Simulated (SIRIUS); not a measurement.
SnP in SIRIUS: convergence with density cutoff

The system is SnP.

```
CELL_PARAMETERS angstrom
0.00000 2.77934 2.77934
2.77934 0.00000 2.77934
2.77934 2.77934 0.00000
ATOMIC_POSITIONS crystal
Sn 0.50000 0.50000 0.50000
P 0.00000 0.00000 0.00000
```

The cell comes from a database or a generator and needn't be the stable form of this composition.

```yaml
Program: SIRIUS 7.10.0
Task: single point
Functional: PBE
Potentials_or_basis: SSSP 1.3.0 PBE efficiency
Cutoff: 828 eV
Density_cutoff: 4263 eV
k_mesh: 8 × 8 × 8
Occupations: gaussian, width 0.05 eV
Spin: no spin polarisation
```

These are the settings of the first run; the series varies density cutoff, with any setting tied to it.

Hardware: 1 thread of Arm Neoverse V1 (shared host).

| density cutoff | energy less the tightest run, at zero smearing (meV/atom) | SCF cycles | CPU time (s) | peak memory (GiB) |
| --- | --- | --- | --- | --- |
| 4262.5 eV | -0.17 | 18 | 45 | 0.37 |
| 5388 eV | -0.03 | 18 | 47 | 0.43 |
| 6645.2 eV | -0.01 | 18 | 47 | 0.52 |
| 8777.8 eV | 0.00 | 18 | 52 | 0.64 |
| 11206.9 eV | 0.00 | 18 | 56 | 0.83 |
| 14996.7 eV | 0.00 | 18 | 65 | 1.1 |

Against the tightest run, the energy stays within 1 meV/atom from 4262.5 eV on. The tightest run that finished is the yardstick and may itself not be fully converged.
